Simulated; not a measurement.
Epitaxial strain in ScB$_{2}$: moduli and critical thickness

Level of theory: DFT PBE, scalar-relativistic, plane waves, PAW. Run with 420 eV cutoff, 15×15×12 k-mesh, Gaussian smearing of 0.10 eV, no spin polarisation.

Reference structure (relaxed):

```xyz
3
Lattice="3.1432 0.0000 0.0000 -1.5716 2.7221 0.0000 0.0000 0.0000 3.5222" Properties=species:S:1:pos:R:3 pbc="T T T"
Sc    0.0000    0.0000    0.0000
B     0.0000    1.8147    1.7611
B     1.5716    0.9074    1.7611
```

The a-b plane is strained alike in both directions, as on a substrate, while c and the atoms relax within the symmetry that the strain leaves. Stress is positive in compression; energies are free energies at the smearing used, per atom. In a metal the modulus and the response of c depend on the k mesh and the smearing, and in simple metals such as Al they can be off by tens of per cent.

```tsv
strain (%)	c (Å)	σ in plane (GPa)	ΔE (meV/atom)
-4.5	3.5906	26.86	70.81
-3.0	3.5666	17.00	30.65
-1.5	3.5431	8.12	7.49
+0.0	3.5222	0.00	0.00
+1.5	3.5041	-7.45	7.17
+3.0	3.4875	-14.13	27.90
+4.5	3.4711	-20.05	60.96
```

Question: Get the biaxial modulus twice, from the stresses and from the energies of the innermost pair.

Answer: From stress: M = −Δσ/Δε = (8.12 − (-7.45)) / 0.030 = 519 GPa. Two in-plane directions each store σε/2, so the energy density is Mε²: M = (mean ΔE)/(V ε²) = 7.33 meV / (10.045 Å³ × 0.015²) × 0.16022 GPa Å³/meV = 520 GPa. The two agree.

Question: How well does Mε², with M from the stresses, predict the outermost points?

Answer: 65.9 meV predicted against 70.8 computed at -4.5 %; 65.9 meV predicted against 61.0 computed at +4.5 %. Compression costs more than stretching, the usual sign of bonds that stiffen as they shorten.

Question: How does c respond, and up to what thickness can a film with 1 % or 2 % misfit stay coherent on a thick substrate?

Answer: c answers with ε_c = −0.37 ε. In an isotropic solid that ratio is 2ν/(1 − ν), so ν = r/(2 + r) = 0.16. A film of thickness h stores Mε²h per area, 51.9 mJ/m² per nm at 1 %. The Matthews–Blakeslee balance for pure edge misfit dislocations, h = b/(8πf(1 + ν)) × (ln(h/b) + 1), with b taken as the in-plane vector a = 3.14 Å, solved by iteration, gives 3.8 nm at f = 1 % and 1.3 nm at 2 %. This is an isotropic estimate in which the moduli cancel; the real Burgers vector, glide system, anisotropy and slow kinetics can shift it by a factor of a few, mostly upward.

Wall-clock times with 3 atoms in the input, where recorded: PBE single point, 4.2 s; PBE cell relaxation (6 runs), 32 to 40 s each. They ran on one thread (processor not recorded). Each time covers all that its run computed. The program was a development build.
